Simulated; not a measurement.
The following input was run with an electronic-structure code.

```yaml
crystal:
  lattice:
    - [3.56, 0.0, 0.0]
    - [0.0, 3.56, 0.0]
    - [0.0, 0.0, 3.56]
  atoms:
    - { symbol: "Y", position: [0.0, 0.0, 0.0] }
    - { symbol: Zn, position: [0.5, 0.5, 0.5] }
basis:
  ecutwfc: 420
kpoints:
  mp_grid: { grid: [12, 12, 12] }
hamiltonian:
  xc: pbe
scf:
  occupations: { method: gaussian, width: 0.1 }
output:
  forces: true
  stress: true
  eigenvalues: true
relax:
  adjacent_minimum: "off"
  f_tol: 0.005
  max_steps: 80
  cell: { stress_tol: 0.05 }
```

Launched with
```bash
dft run input.yaml --threads 1 --pin off --max-ram 2560MiB --backend cpu --events-out ev --progress --plain --runs-dir out
```

Level of theory: DFT PBE, scalar-relativistic, plane waves, PAW.

Abridged output:

```
Pseudopotentials: kind: paw
Pseudopotential: Y, paw, valence charge 11, recommended cutoff 420 eV (normal)
Pseudopotential: Zn, paw, valence charge 12, recommended cutoff 420 eV (normal)
Functional definition: PBE
Crystal: 2 atoms, lattice volume = 45.118 Å³
Basis set: ecut = 420 eV, 895 PW (Γ), exchange–correlation on 48×48×48 points (8 copies of the dense FFT grid, shifted against one another)
Bands: 16, of which v1, the nominal top of the filled ones, is band 12 counted from 1 (11 counted from 0)
Symmetry: 48 space group operations
Space group: Pm-3m (ITA 221), of the structure as read, at distance tolerance 3.6e-5 Å
k-points: 84 of 1728
Initial density: superposition of atomic densities (neutral atoms: chi_scale 0, normalization atom), corrected by the library's trained network
Initial wavefunctions: pseudopotential atomic-orbital guess
Functional: x = pbe(κ = 0.804, μ = 0.21951497), c = pbe(β = 0.06672455)
SCF iter   1: F=—  HF=-7168.439314 eV  |F-HF|=—  |Δ(HF+E_count)|=         —  Δρ=1.37e-3  dr2=7.36e-4  ethr=1.77e-3  ⟨swp⟩=5.3  Hψ=6414  notcnv=0
SCF iter   2: F=—  HF=-7168.438584 eV  |F-HF|=—  |Δ(HF+E_count)|=   7.30e-4  Δρ=6.93e-4  dr2=1.49e-4  ethr=3.20e-6  ⟨swp⟩=2.0  Hψ=2720  notcnv=0
SCF iter   3: F=—  HF=-7168.438567 eV  |F-HF|=—  |Δ(HF+E_count)|=   1.68e-5  Δρ=2.80e-4  dr2=2.88e-5  ethr=6.46e-7  ⟨swp⟩=2.0  Hψ=2298  notcnv=0
SCF iter   4: F=—  HF=-7168.438573 eV  |F-HF|=—  |Δ(HF+E_count)|=   6.14e-6  Δρ=1.01e-4  dr2=1.72e-6  ethr=1.25e-7  ⟨swp⟩=2.1  Hψ=1882  notcnv=0
SCF iter   5: F=—  HF=-7168.438575 eV  |F-HF|=—  |Δ(HF+E_count)|=   1.75e-6  Δρ=4.38e-5  dr2=4.05e-7  ethr=7.48e-9  ⟨swp⟩=2.0  Hψ=1897  notcnv=0
SCF iter   6: F=-7168.438575 eV  HF=-7168.438575 eV  |F-HF|=4.13e-8  |Δ(HF+E_count)|=   1.99e-7  Δρ=1.08e-5  dr2=4.35e-8  ethr=4.35e-10  ⟨swp⟩=4.7  Hψ=4629  notcnv=0
SCF 1 converged in 6 iterations: F = -7168.438575 eV  dr2 = 4.35e-8
relax step   1: F+E_penalty+E_count = -7168.43857519 eV  Δ(F+E_penalty+E_count) = +0.000e0 eV  max|allowed force component| = 8.152e-30 eV/Å  Δτ_max = 0.0000 Å  P = +0.969 GPa  Ω = 45.118 Å³  (6 SCF iters, dr2 threshold 1.00e-7 eV, accepted)
Crystal: 2 atoms, lattice volume = 46.101 Å³
Initial density: handed on by an earlier stage of this run
Initial wavefunctions: those handed on with the density
SCF iter   1: F=—  HF=-7168.440907 eV  |F-HF|=—  |Δ(HF+E_count)|=         —  Δρ=2.20e-3  dr2=2.34e-3  ethr=9.64e-6  ⟨swp⟩=1.9  Hψ=7821  notcnv=0
SCF iter   2: F=—  HF=-7168.440575 eV  |F-HF|=—  |Δ(HF+E_count)|=   3.32e-4  Δρ=1.57e-3  dr2=8.31e-4  ethr=9.64e-6  ⟨swp⟩=2.0  Hψ=1986  notcnv=0
SCF iter   3: F=—  HF=-7168.440177 eV  |F-HF|=—  |Δ(HF+E_count)|=   3.98e-4  Δρ=2.39e-4  dr2=2.38e-5  ethr=3.61e-6  ⟨swp⟩=2.0  Hψ=1973  notcnv=0
SCF iter   4: F=—  HF=-7168.440186 eV  |F-HF|=—  |Δ(HF+E_count)|=   9.53e-6  Δρ=5.33e-5  dr2=7.91e-7  ethr=1.04e-7  ⟨swp⟩=2.0  Hψ=2082  notcnv=0
SCF iter   5: F=—  HF=-7168.440186 eV  |F-HF|=—  |Δ(HF+E_count)|=   4.32e-7  Δρ=2.71e-5  dr2=2.05e-7  ethr=8.70e-10  ⟨swp⟩=5.4  Hψ=5792  notcnv=0
SCF iter   6: F=-7168.440187 eV  HF=-7168.440187 eV  |F-HF|=9.20e-10  |Δ(HF+E_count)|=   1.92e-7  Δρ=3.32e-6  dr2=2.05e-9  ethr=8.70e-10  ⟨swp⟩=4.1  Hψ=4285  notcnv=0
SCF 2 converged in 6 iterations: F = -7168.440187 eV  dr2 = 2.05e-9
relax step   2: F+E_penalty+E_count = -7168.44018666 eV  Δ(F+E_penalty+E_count) = -1.611e-3 eV  max|allowed force component| = 1.459e-29 eV/Å  Δτ_max = 0.0000 Å  P = -0.358 GPa  Ω = 46.101 Å³  energy of the carried Pulay correction = -1.897e-4 eV  (6 SCF iters, dr2 threshold 2.00e-7 eV, accepted)
Crystal: 2 atoms, lattice volume = 45.832 Å³
SCF iter   1: F=—  HF=-7168.440586 eV  |F-HF|=—  |Δ(HF+E_count)|=         —  Δρ=6.01e-4  dr2=1.71e-4  ethr=5.84e-7  ⟨swp⟩=2.2  Hψ=7553  notcnv=0
SCF iter   2: F=—  HF=-7168.440578 eV  |F-HF|=—  |Δ(HF+E_count)|=   8.63e-6  Δρ=4.26e-4  dr2=6.07e-5  ethr=5.84e-7  ⟨swp⟩=2.0  Hψ=1987  notcnv=0
SCF iter   3: F=—  HF=-7168.440548 eV  |F-HF|=—  |Δ(HF+E_count)|=   2.92e-5  Δρ=6.33e-5  dr2=1.65e-6  ethr=2.64e-7  ⟨swp⟩=2.0  Hψ=1974  notcnv=0
SCF iter   4: F=-7168.440548 eV  HF=-7168.440548 eV  |F-HF|=1.87e-8  |Δ(HF+E_count)|=   6.40e-7  Δρ=1.39e-5  dr2=5.72e-8  ethr=8.70e-10  ⟨swp⟩=5.4  Hψ=5925  notcnv=0
SCF 3 converged in 4 iterations: F = -7168.440548 eV  dr2 = 5.72e-8
relax step   3: F+E_penalty+E_count = -7168.44054776 eV  Δ(F+E_penalty+E_count) = -3.611e-4 eV  max|allowed force component| = 1.446e-30 eV/Å  Δτ_max = 0.0000 Å  P = -0.009 GPa  Ω = 45.832 Å³  energy of the carried Pulay correction = -1.381e-4 eV  (4 SCF iters, dr2 threshold 2.00e-7 eV, accepted)
Initial wavefunctions: pseudopotential atomic-orbital guess (no wavefunctions were taken with the density)
SCF iter   1: F=—  HF=-7168.440628 eV  |F-HF|=—  |Δ(HF+E_count)|=         —  Δρ=1.43e-4  dr2=2.79e-7  ethr=4.43e-8  ⟨swp⟩=3.0  Hψ=10396  notcnv=0
SCF iter   2: F=—  HF=-7168.440677 eV  |F-HF|=—  |Δ(HF+E_count)|=   4.83e-5  Δρ=7.49e-5  dr2=1.81e-7  ethr=1.21e-9  ⟨swp⟩=2.0  Hψ=1854  notcnv=0
SCF iter   3: F=—  HF=-7168.440687 eV  |F-HF|=—  |Δ(HF+E_count)|=   1.02e-5  Δρ=2.60e-5  dr2=1.77e-7  ethr=7.85e-10  ⟨swp⟩=2.0  Hψ=1984  notcnv=0
SCF iter   4: F=—  HF=-7168.440687 eV  |F-HF|=—  |Δ(HF+E_count)|=   3.38e-7  Δρ=2.01e-6  dr2=3.45e-10  ethr=7.68e-10  ⟨swp⟩=2.0  Hψ=1962  notcnv=0
SCF iter   5: F=—  HF=-7168.440687 eV  |F-HF|=—  |Δ(HF+E_count)|=   4.03e-9  Δρ=9.11e-7  dr2=2.37e-11  ethr=1.50e-12  ⟨swp⟩=2.3  Hψ=2269  notcnv=0
SCF iter   6: F=-7168.440687 eV  HF=-7168.440687 eV  |F-HF|=3.64e-11  |Δ(HF+E_count)|=   1.54e-9  Δρ=1.36e-7  dr2=6.20e-13  ethr=1.00e-12  ⟨swp⟩=5.0  Hψ=4985  notcnv=0
SCF 4 converged in 6 iterations: F = -7168.440687 eV  dr2 = 6.20e-13
SCF converged after 6 iterations
Free energy (F): -7168.440687 eV
Harris-Foulkes:  -7168.440687 eV  (|F-HF|=3.64e-11)
Internal energy: -7168.427759 eV  (E = F + TS)
E sigma→0 (E₀):  -7168.434223 eV
Entropy (-TS):   -0.012928 eV (-6.464 meV/atom)
Fermi energy:    10.303801 eV
--- Per-component energies (eV) ---
  E_band       = -65.531038
  E_kinetic    = 436.024790
  E_local      = -2262.855893  (includes V_loc(G=0)·N_el)
  E_nonlocal   = 658.218424
  E_hartree    = 898.481705
  E_xc         = -311.448887
  E_vxc        = -252.123567  (∫ρ·V_xc dr)
  E_paw        = -4648.217706  (= ΣΔE_a)
  E_vpaw       = -441.757839  (= ΣTr[D̂ρ^β])
  E_aug_tail   = -0.000361  (compensation charges beyond the density's cutoff)
  E_ewald      = -1938.629830
  E_smearing   = -0.012928  (= −TS)
--- Forces (eV/Å), atoms counted from 1 ---
  atom   1  Y      0.00000000     0.00000000     0.00000000
  atom   2  Zn     0.00000000     0.00000000     0.00000000
--- Stress (GPa, compression-positive) ---
       -0.008685       0.000000       0.000000
        0.000000      -0.008685       0.000000
        0.000000       0.000000      -0.008685
  P = ⅓ Tr σ = -0.0087 GPa (-0.087 kbar)
--- Band table (eV; the first three rows and the last of 84) ---
  k-point 0: bands = ["-32.4358", "-12.2965", "-12.2965", "-12.2965", "3.2938", "3.2938", "3.3324", "3.4855", "3.4855", "3.4855", "10.2804", "10.2804", "14.5262", "14.5262", "14.5262", "14.9893"]
  k-point 1: bands = ["-32.4342", "-12.3196", "-12.2946", "-12.2946", "3.2981", "3.3061", "3.4347", "3.4834", "3.4834", "3.4869", "10.2602", "10.3059", "13.8897", "13.8897", "14.5338", "14.6384"]
  k-point 2: bands = ["-32.4300", "-12.3819", "-12.2894", "-12.2894", "3.3099", "3.3384", "3.4776", "3.4776", "3.4906", "3.7363", "10.0830", "10.3780", "13.1640", "13.1640", "14.1216", "14.5548"]
  k-point 83: bands = ["-32.3683", "-12.5358", "-12.5358", "-12.5358", "3.3904", "3.3904", "3.3904", "3.6226", "3.6226", "8.4625", "8.4625", "8.4625", "9.8338", "15.4437", "15.4437", "15.4437"]
--- Relaxed structure (3 steps of the walk, 3 accepted, 1 SCFs on fresh bases) ---
  F+E_penalty+E_count = -7168.44068726 eV   max|allowed force component| = 2.745e-30 eV/Å   (the final SCF, on the basis selected at the relaxed cell)
  cell:  # Å, volume = 45.8315 Å³
    - [3.57866807, 0.0, 0.0]
    - [0.0, 3.57866807, 0.0]
    - [0.0, 0.0, 3.57866807]
  atoms:
    - { symbol: Y, position: [0.0, 0.0, 0.0] }
    - { symbol: Zn, position: [0.5, 0.5, 0.5] }
```

The relaxation met its thresholds.

Time: 14 s on 1 thread of Arm Neoverse V1, on a shared host, peak memory 0.36 GiB.